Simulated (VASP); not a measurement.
A run of VASP 6.6.1:

The input INCAR:

```
SYSTEM = TaS2
PREC = Accurate
ENCUT = 500
EDIFF = 1E-7
ISMEAR = 0
SIGMA = 0.05
LREAL = .FALSE.
LASPH = .TRUE.
NELM = 60
ALGO = Fast
ISIF = 2
LWAVE = .FALSE.
LCHARG = .FALSE.
LDIPOL = .TRUE.
IDIPOL = 3
DIPOL = 0.5 0.5 0.500
GGA = PE
NBANDS = 16
LVHAR = .TRUE.
LVACPOTAV = .TRUE.
```

KPOINTS

```
regular mesh
0
G
  18 18 1
  0 0 0
```

File POSCAR:

```
TaS2                                    
1.0
    3.3398581772     -0.0000000000      0.0000000000
   -1.6699290886      2.8924020285     -0.0000000000
    0.0000000000      0.0000000000     20.7904773326
  Ta              S             
     1     2
Direct
     0.0000000000000000    0.0000000000000000    0.5000000000000000
     0.3333333329999988    0.6666666670000012    0.4247804184655132
     0.3333333329999988    0.6666666670000012    0.5752195815344868
```

Potentials or basis: VASP PAW PBE potentials, release 64 (Ta, S).

Launch:

```sh
$ cat potpaw_PBE.64/Ta/POTCAR potpaw_PBE.64/S/POTCAR > POTCAR
$ mpirun -np 1 vasp_std > vasp.out
```

Hardware: 1 thread of Intel(R) Xeon(R) Platinum 8559C (Emerald Rapids), with other jobs on the host.

Question: Estimate the wall time of this run.

Answer: It took 89 s on 1 thread of Intel(R) Xeon(R) Platinum 8559C (Emerald Rapids), with other jobs on the host, peak memory 0.35 GiB. Counts: scf iterations 24, k points 37.
